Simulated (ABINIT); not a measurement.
# ZrS (Fm-3m) in ABINIT: settings compared, part 2 of 3

ABINIT 10.8.3 (patched build). Earlier steps stand in the parts before.

## (3) Equation of state, BLYP+D3(BJ)

The input, run.abi:

```
# Datasets: one volume each
ndtset 7
getwfk -1
scalecart1 3*0.9795861087
scalecart2 3*0.9864848297
scalecart3 3*0.9932883884
scalecart4 3*1.0000000000
scalecart5 3*1.0066227096
scalecart6 3*1.0131594038
scalecart7 3*1.0196128224

# Pseudopotentials
pp_dirpath "./"
pseudos "Zr.GGA_PBE-JTH.xml, S.GGA_PBE-JTH.xml"

# Structure
acell 3*1.0 Angstrom
rprim
     0.0000000000     2.6250000000     2.6250000000
     2.6250000000     0.0000000000     2.6250000000
     2.6250000000     2.6250000000     0.0000000000
ntypat 2
znucl 40 16
natom 2
typat 1 2
xred
     0.0000000000     0.0000000000     0.0000000000
     0.5000000000     0.5000000000     0.5000000000

# Plane-wave basis
ecut 20.0
pawecutdg 40.0

# k points
kptopt 1
ngkpt 9 9 9
nshiftk 1
shiftk 0.0 0.0 0.0

# Exchange and correlation
ixc -106131
vdw_xc 7

# Bands and occupations
nband 13
occopt 3
tsmear 0.05 eV

# SCF cycle
nstep 100
tolvrs 1.0e-9

# Output
iomode 3
prtwf 1
prtden 0
prteig 0
prtebands 0
enunit 2
```

Potentials or basis: JTH PAW PBE v2.0.

The run is started by

```sh
$ abinit run.abi > log 2>&1
```

run.abo:

```text
.Version 10.8.3 of ABINIT
 DATASET    1 : space group Fm -3 m (#225); Bravais cF (face-center cubic)
================================================================================
 Values of the parameters that define the memory need for DATASET  1.
     intxc =       0    ionmov =       0      iscf =      17    lmnmax =      18
     lnmax =       6     mgfft =      30  mpssoang =       3    mqgrid =    3001
     natom =       2  nloc_mem =       2    nspden =       1   nspinor =       1
    nsppol =       1      nsym =      48    n1xccc =       1    ntypat =       2
    occopt =       3   xclevel =       2
       mpw =        1002          nfft =       27000          nkpt =          35
 PAW method is used; the additional fine FFT grid is defined by:
   mgfftf=        40    nfftf =     64000
================================================================================
================================================================================
[... 71 lines left out ...]
 DATASET    7 : space group Fm -3 m (#225); Bravais cF (face-center cubic)
================================================================================
 Values of the parameters that define the memory need for DATASET  7.
     intxc =       0    ionmov =       0      iscf =      17    lmnmax =      18
     lnmax =       6     mgfft =      30  mpssoang =       3    mqgrid =    3001
     natom =       2  nloc_mem =       2    nspden =       1   nspinor =       1
    nsppol =       1      nsym =      48    n1xccc =       1    ntypat =       2
    occopt =       3   xclevel =       2
       mpw =        1125          nfft =       27000          nkpt =          35
 PAW method is used; the additional fine FFT grid is defined by:
   mgfftf=        45    nfftf =     91125
================================================================================
================================================================================

--------------------------------------------------------------------------------
------------- Echo of variables that govern the present computation ------------
--------------------------------------------------------------------------------
 -outvars: echo values of preprocessed input variables --------
            acell      1.8897261259E+00  1.8897261259E+00  1.8897261259E+00 Bohr
              amu      9.12240000E+01  3.20660000E+01
             ecut      2.00000000E+01 Hartree
           enunit           2
           getwfk          -1
              ixc     -106131
           jdtset        1    2    3    4    5    6    7
[... 145 lines left out ...]
 Shapefunction is SIN type: shapef(r)=[sin(pi*r/rshp)/(pi*r/rshp)]**2
 Radius for shape functions =  1.40128485
 Compensation charge density is not taken into account in XC energy/potential

   3.39016344E+02                                ecore*ucvol(ha*bohr**3)
--------------------------------------------------------------------------------

[... 1282 lines left out ...]
-Cartesian components of stress tensor (GPa)         [Pressure= -1.1182E+01 GPa]
- sigma(1 1)=  1.11823145E+01  sigma(3 2)=  0.00000000E+00
- sigma(2 2)=  1.11823145E+01  sigma(3 1)=  0.00000000E+00
- sigma(3 3)=  1.11823145E+01  sigma(2 1)=  0.00000000E+00

== END DATASET(S) ==============================================================
================================================================================

 -outvars: echo values of variables after computation  --------
            acell      1.8897261259E+00  1.8897261259E+00  1.8897261259E+00 Bohr
           etotal1    -5.7957783674E+01
           etotal2    -5.7958064441E+01
           etotal3    -5.7957858815E+01
           etotal4    -5.7957218943E+01
           etotal5    -5.7956190342E+01
           etotal6    -5.7954819489E+01
           etotal7    -5.7953134988E+01
            fcart1    -0.0000000000E+00 -0.0000000000E+00 -0.0000000000E+00
                      -0.0000000000E+00 -0.0000000000E+00 -0.0000000000E+00
            fcart2    -0.0000000000E+00 -0.0000000000E+00 -0.0000000000E+00
                      -0.0000000000E+00 -0.0000000000E+00 -0.0000000000E+00
            fcart3    -0.0000000000E+00 -0.0000000000E+00 -0.0000000000E+00
                      -0.0000000000E+00 -0.0000000000E+00 -0.0000000000E+00
            fcart4    -0.0000000000E+00 -0.0000000000E+00 -0.0000000000E+00
                      -0.0000000000E+00 -0.0000000000E+00 -0.0000000000E+00
            fcart5    -0.0000000000E+00 -0.0000000000E+00 -0.0000000000E+00
                      -0.0000000000E+00 -0.0000000000E+00 -0.0000000000E+00
[... 38 lines left out ...]
                       0.0000000000E+00  0.0000000000E+00  0.0000000000E+00
           xangst1     0.0000000000E+00  0.0000000000E+00  0.0000000000E+00
                       2.5714135353E+00  2.5714135353E+00  2.5714135353E+00
           xangst2     0.0000000000E+00  0.0000000000E+00  0.0000000000E+00
                       2.5895226780E+00  2.5895226780E+00  2.5895226780E+00
           xangst3     0.0000000000E+00  0.0000000000E+00  0.0000000000E+00
                       2.6073820195E+00  2.6073820195E+00  2.6073820195E+00
           xangst4     0.0000000000E+00  0.0000000000E+00  0.0000000000E+00
                       2.6250000000E+00  2.6250000000E+00  2.6250000000E+00
           xangst5     0.0000000000E+00  0.0000000000E+00  0.0000000000E+00
                       2.6423846127E+00  2.6423846127E+00  2.6423846127E+00
           xangst6     0.0000000000E+00  0.0000000000E+00  0.0000000000E+00
                       2.6595434350E+00  2.6595434350E+00  2.6595434350E+00
           xangst7     0.0000000000E+00  0.0000000000E+00  0.0000000000E+00
                       2.6764836588E+00  2.6764836588E+00  2.6764836588E+00
             xred      0.0000000000E+00  0.0000000000E+00  0.0000000000E+00
                       5.0000000000E-01  5.0000000000E-01  5.0000000000E-01
 Calculation completed.
```

What came out:

```yaml
Equilibrium_volume: 17.39 Å³/atom
Bulk_modulus: 140 GPa
Pressure_derivative_of_the_bulk_modulus: 4.5
```

Energy against volume, from the lowest point:
```
volume (Å³/atom)  energy (meV/atom)
          17.003               3.82
          17.364               0.00
          17.726               2.80
          18.088              11.50
          18.450              25.50
          18.811              44.15
          19.173              67.07
```

Caveat: pressures at fixed basis lie under the slope of the energies; the PAW data sets were made with another functional, which shifts forces and pressure a little.

[end of part 2 of 3]
